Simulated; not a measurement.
**Mn₂B: pressure against volume**

Mn₂B, I4/mcm, a = 5.056 Å, c = 4.108 Å. The structure is a COD entry; whether it is the stable form wasn't checked. The program: PBE, PAW, 420 eV, Γ-centred 12×12×12 mesh on 6 atoms, Gaussian smearing 0.10 eV; no spin polarisation. Shape and atoms are relaxed at each volume; pressure is positive in compression.

| V (Å³/atom) | P (GPa) |
| --- | --- |
| 7.702 | ? |
| 7.965 | 36.88 |
| 8.227 | 22.58 |
| 8.490 | 10.39 |
| 8.752 | 0.00 |
| 9.015 | -8.86 |
| 9.278 | -16.42 |
| 9.628 | -24.77 |

Question: Take V0 = 8.752 Å³/atom, fit the third-order Birch–Murnaghan form to the other rows, and predict the missing pressure.

Answer: With the Eulerian strain f = ½[(V0/V)^(2/3) − 1] and y = P/[3f(1 + 2f)^(5/2)], the form is the line y = B0 + 1.5 B0 (B0′ − 4) f. Rows (f, y): 0.03242, 324.1; 0.02105, 322.5; 0.01023, 321.8; -0.00977, 317.6; -0.01908, 316.2; -0.03081, 314.2. Means f = 0.0006733, y = 319.40; Σ(Δf)² = 0.003005, ΣΔfΔy = 0.4810; the slope is their ratio. y = 319.3 + 160.1 f GPa, so B0 = 319.3 GPa and B0′ = 4 + 2 × (160.1)/(3 × 319.3) = 4.33. At V = 7.702, f = 0.04447, y = 326.42 and P = 53.89 GPa. The run gave 53.67 GPa, so the fit is 0.22 GPa too high, a small miss on the scale of the series.

Spin polarisation was left out, and a magnetic state may lie lower.

Cost: 8 runs of about 12 core-minutes in all, on Arm Neoverse V1 (shared hosts).